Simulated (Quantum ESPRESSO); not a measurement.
Crystal: TiSeS.

```
Se Ti S
1.0
     3.48827    0.00000    0.00000
    -1.74413    3.02093    0.00000
     0.00000    0.00000    6.18189
Se Ti S
1 1 1
Direct
  0.66667 0.33333 0.24321
  0.33333 0.66667 0.98598
  0.00000 0.00000 0.77081
```

The cell comes from a database or a generator and needn't be the stable form of this composition.

Base run:

| Property | Result |
| --- | --- |
| Program | Quantum ESPRESSO 7.5 |
| Functional | PBEsol |
| Potentials or basis | GBRV 1.5 PBEsol |
| Cutoff | 612 eV |
| Density cutoff | 4898 eV |
| k mesh | 9 × 9 × 5 |
| Occupations | fermi-dirac, width 0.05 eV |
| Spin | no spin polarisation |

Its results: band gap on the k mesh none (metal or under the smearing width); pressure -2.8 GPa; largest force 0.160 eV/Å.

Question: The run is repeated on the same cell with these changes: functional from PBEsol to LDA; potentials or basis from GBRV 1.5 PBEsol to GBRV 1.5 LDA. What comes out?

Answer: Band gap on the k mesh none (metal or under the smearing width); pressure -5.2 GPa; largest force 0.308 eV/Å.

Caveats: this functional lacks dispersion, which binds the layers, so the pressure and a relaxed spacing across them are unreliable (some runs); some levels on the path didn't converge (some runs).

Not every run made on this cell is shown here.

Wall-clock times with 3 atoms in the input: PBEsol band structure, 73 s; LDA band structure, 82 s. They ran on 2 MPI ranks of Intel Xeon Platinum 8259CL (Skylake/Cascade Lake). Each time covers all that its run computed. The hosts were shared with other jobs, which can slow a run.
